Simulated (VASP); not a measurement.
Y2C under changes of volume

One of the cells (23.167 Å³/atom); the others are scaled copies at fixed shape and fractional positions:

```xyz
3
Lattice="1.8244 1.0533 6.0277 -1.8244 1.0533 6.0277 0.0000 -2.1067 6.0277" Properties=species:S:1:pos:R:3 pbc="T T T"
Y     0.0000    0.0000   13.4188
Y     0.0000    0.0000    4.6641
C     0.0000    0.0000    0.0000
```

```yaml
Program: VASP 6.6.1
Functional: PBE
Potentials_or_basis: VASP PAW PBE potentials, release 64 (Y_sv, C)
Cutoff: 520 eV
k_mesh: 9 × 9 × 9
Occupations: fermi-dirac, width 0.05 eV
Spin: no spin polarisation
```

| volume (Å³/atom) | energy over the lowest point (meV/atom) | pressure (GPa) | largest force (eV/Å) |
| --- | --- | --- | --- |
| 21.350 | 18.67 | 5.3 | 0.115 |
| 21.804 | 6.64 | 3.3 | 0.054 |
| 22.258 | 0.00 | 1.4 | 0.210 |
| 23.167 | ? | ? | ? |
| 23.621 | 8.13 | -3.2 | 0.616 |
| 24.075 | 18.95 | -4.5 | 0.732 |

Q: What does the run at 23.167 Å³/atom give?

A: Energy over the lowest point 1.13 meV/atom; pressure -1.8 GPa; largest force 0.490 eV/Å.

Worked out: A Birch-Murnaghan fit of order 3 (a polynomial in V^(-2/3)) to the other rows has its minimum at 22.65 Å³/atom with B0 = V·E''(V) = 81 GPa and B' = 3.3 at fixed shape and positions, which overstates the stiffness. It gives 1.13 meV/atom at 23.167 Å³/atom, against the run's 1.13, and -dE/dV = -1.8 GPa, against -1.8.

Energies are extrapolated to zero smearing.

Run times: 6 timed runs behind this (PBE equation of state; inputs of 3 atoms) took 4.1 to 8.6 min of wall time each (median 7.1 min), on one MPI rank of Intel Xeon Platinum 8259CL (Skylake/Cascade Lake). Launch command: `mpirun -np 1 vasp_std > vasp.out`. The hosts were shared, so the times are rough.
